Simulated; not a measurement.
A (101) slab of Al₂Ru (I4/mmm (No. 139)), 12 planes, outer planes Al (top) and Al (bottom), with 12 atoms (Al8Ru4) in a surface cell of A = 14.238 Å², as cut from the bulk:

```
CELL_PARAMETERS angstrom
3.14971 0.00000 0.00000
-1.57486 4.52044 0.00000
0.00000 0.00000 25.86858
ATOMIC_POSITIONS crystal
Al 0.42067 0.84134 0.28993
Ru 0.12137 0.24275 0.32880
Al 0.82208 0.64415 0.36768
Al 0.54204 0.08409 0.40406
Ru 0.24275 0.48549 0.44293
Al 0.94345 0.88690 0.48181
Al 0.66342 0.32683 0.51819
Ru 0.36412 0.72824 0.55707
Al 0.06482 0.12964 0.59594
Al 0.78479 0.56958 0.63232
Ru 0.48549 0.97098 0.67120
Al 0.18619 0.37239 0.71007
```

Method: DFT PBE, scalar-relativistic, plane waves, PAW. Settings: cutoff 420 eV, Γ-centred mesh 12×8×1 on the computed 12-atom cell, Gaussian smearing of 0.10 eV; no spin polarisation. The cell repeats along c with a dipole correction in the vacuum.

Against the same 12 atoms in the bulk, the slab as cut lies 4.077 eV higher and the relaxed slab 3.955 eV higher.

(1) Work out the surface energy before and after relaxation.

(2) What is the ideal work of this cut, per area?

Results:

(1) The slab has two faces, so γ = (E_slab − N·E_bulk)/(2A), the mean of both. As cut: 4.077/(2 × 14.238) = 0.1432 eV/Å², and 1 eV/Å² = 16.02 J/m², so γ = 2.29 J/m². Relaxed: 3.955/(2 × 14.238) = 0.1389 eV/Å² = 2.23 J/m². Relaxation recovers 3 % of the cost of cutting.

(2) Griffith's ideal work is 2γ: 4.59 J/m² if the new faces stay rigid, 4.45 J/m² if they relax. Other cuts parallel to this plane can cost less. One thickness was run, 12 planes, so γ can still shift with it.

Wall times, where recorded: PBE cell relaxation (3 atoms), 65 s on one thread of Arm Neoverse V2; PBE single point (2 runs, 3 to 12 atoms), 46 s to 5.2 min each on one thread of Intel Xeon at 2.5 GHz (Skylake/Cascade Lake); PBE relaxation (12 atoms), 24 min on one thread of Intel Xeon at 2.5 GHz (Skylake/Cascade Lake). This isn't a like-for-like benchmark. The hosts were shared with other jobs. The program was a development build.
